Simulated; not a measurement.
**InP: N interstitial**

Theory: DFT PBE, scalar-relativistic, plane waves, PAW. (420 eV cutoff, 3×3×3 k-mesh, Gaussian smearing of 0.01 eV, collinear spin in charge 0, -2 alone)

Host crystal, relaxed:

```
In P
1.0
     4.20628    0.00000    0.00000
    -2.10314    3.64274    0.00000
     0.00000    0.00000    6.90505
In P
2 2
Direct
  0.66667 0.33333 0.50017
  0.33333 0.66667 0.00017
  0.66667 0.33333 0.87483
  0.33333 0.66667 0.37483
```

Supercell of 48 atoms, rows in host cell vectors: 0 2 -1; 2 0 -1; -2 -2 -1. Atoms relax at the host's cell, keeping the symmetry that the supercell leaves at the site. The cell is small, so energies carry finite-size errors of tenths of an eV. The host's Kohn–Sham gap is 0.50 eV. Atoms are taken from and returned to the elements' standard states. Charged cells are corrected for image charges with the computed static dielectric tensor (mean 14.2) and aligned with the host's potential at far atoms (alignment terms reach 0.18 eV). No band-filling term is added, and the Fermi level counts from the host's valence band top.

Defect: N interstitial at (0.000, 0.000, 0.179) of the host cell.

(1) What is the formation energy of the neutral defect?

(2) Does the neutral defect carry a moment, and how do its surroundings relax?

(3) Charges 0, -1, -2 were computed. Which is stable where in the gap?

Results:

(1) 4.95 eV.

(2) It changes the cell's moment by 3.00 μB. The nearest neighbours before are 3 In at 2.72 Å, 3 P at 2.78 Å, 3 P at 3.21 Å; after relaxation the atoms near the site are 3 In at 2.42 Å, 3 P at 2.98 Å, 3 P at 3.12 Å; the largest move is 0.54 Å.

(3) Among the charges computed the stable one is 0 at the valence band top and stays so across the gap. In charge -1 the cell has partly filled bands: a level of the defect may be part filled, the carrier may sit in the host's bands, or levels may cross between the k points, so transitions that involve it are doubtful. Other sites of the defect weren't tried. Levels between neighbouring charges: (0/-1) 0.73 eV, (-1/-2) 0.31 eV.

Time and hardware: 7 of the runs behind this needed 4 s to 8.8 min of wall time each (median 2.8 min), on 1 to 4 threads of AMD EPYC 9R45 (Zen 5) or Arm Neoverse N1 (where recorded). For example: PBE single point (48 atoms), 3.5 min on 4 threads; PBE relaxation (3 runs, 49 atoms), 2.8 to 8.8 min each on 4 threads. Launch command of the longest: `dft run input.yaml --threads 4 --pin off --max-ram 10240MiB --backend cpu --events-out ev --progress --plain --runs-dir out`. This isn't a like-for-like benchmark. Some machines were shared, and the program was a development build.
